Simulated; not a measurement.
**Calculated field gradients at the nuclei for ZrO₂**

The cell is a COD entry.

```cif
data_ZrO2
_symmetry_space_group_name_H-M 'Pca2_1'
_symmetry_Int_Tables_number 29
_cell_length_a 5.2600
_cell_length_b 5.0680
_cell_length_c 5.0770
_cell_angle_alpha 90.000
_cell_angle_beta 90.000
_cell_angle_gamma 90.000
loop_
_atom_site_label
_atom_site_type_symbol
_atom_site_symmetry_multiplicity
_atom_site_Wyckoff_symbol
_atom_site_fract_x
_atom_site_fract_y
_atom_site_fract_z
Zr Zr 4 a 0.9700 0.7330 0.7500
O5 O 4 a 0.6390 0.9320 0.8940
O9 O 4 a 0.7710 0.4630 0.0000
```

One atom of each set is listed.

Method: Kohn–Sham DFT, PBE, plane waves and PAW, scalar-relativistic, 420 eV cutoff, Γ-centred 6×6×6 k-points, Fermi–Dirac smearing 0.02 eV.

C_Q = eQV_zz/h, which is 24.18 MHz for Q = 1 b and V_zz = 10²¹ V/m²; η = (V_xx − V_yy)/V_zz.

Zr-91: I = 5/2, Q = -176.0 mb; O-17: I = 5/2, Q = -25.58 mb. Quadrupole moments are those of Pyykkö's year-2017 table.

```tsv
site	atoms	first shell	V_xx, V_yy, V_zz (10²¹ V/m²)	η	C_Q (MHz)
Zr	4	7 O at 2.05–2.26 Å	0.26, 4.10, -4.35	0.88	18.5
O5	4	3 Zr at 2.05–2.15 Å; also 1 Zr at 3.22 Å	0.46, 1.90, -2.35	0.61	1.45
O9	4	4 Zr at 2.11–2.26 Å	-0.87, -1.13, 2.00	0.13	-1.24
```

At this cell the PBE pressure is 6 GPa, so with PBE the cell would grow if it were relaxed. Without spin–orbit coupling (the program notes it for Zr) the gradients can shift by some per cent, and by up to a factor of two, as the program warns.

Cost: the run behind this (12 atoms in its input) needed 4.7 s on 4 threads of AMD EPYC 9R45 (Zen 5), with a peak memory of 0.76 GiB. The command was `dft run input.yaml --threads 4 --pin off --max-ram 8192MiB --backend cpu --events-out ev --progress --plain --runs-dir out`. The host was shared, so the time is rough. The program was a development build.
